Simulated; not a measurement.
BiBrO:

```
Bi Br O
1.0
     3.91600    0.00000    0.00000
     0.00000    3.91600    0.00000
     0.00000    0.00000    8.07700
Bi Br O
2 2 2
Direct
  0.50000 0.00000 0.84600
  0.00000 0.50000 0.15400
  0.50000 0.00000 0.34700
  0.00000 0.50000 0.65300
  0.50000 0.50000 0.00000
  0.00000 0.00000 0.00000
```

Base run:

```yaml
Program: an electronic-structure code
Functional: PBEsol
Potentials_or_basis: all-electron LAPW, scalar-relativistic
Cutoff: 297 eV
Density_cutoff: 1186 eV
Basis_error_allowed: 0.002 eV/atom
k_mesh: 7 × 7 × 4
Occupations: fermi-dirac, width 0.05 eV
Spin: no spin polarisation
```

Its results: band gap on the k mesh 2.08 eV, indirect (least direct gap 2.27 eV); pressure 0.0 GPa; largest force 0.158 eV/Å.

**Question.** The run is repeated on the same cell with these changes: functional from PBEsol to r2SCAN. What comes out?

**Answer.** Band gap on the k mesh 2.56 eV, indirect (least direct gap 2.76 eV); pressure 1.4 GPa; largest force 0.091 eV/Å.

r2SCAN gives the wider gap, since meta-GGAs in the generalised Kohn-Sham scheme recover part of the derivative discontinuity.

Caveats: spin-orbit coupling is left out, which as a rule narrows the gap of such compounds by several tenths of an eV.

Not every run made on this cell is shown here.

Wall time of the runs with 6 atoms in the input: r2SCAN band structure, 39 s; PBEsol band structure, 40 s. They ran on 4 threads of Intel Xeon Platinum 8375C (Ice Lake). The times give a sense of scale, and aren't a controlled comparison. The hosts were shared with other jobs. The program was a development build.
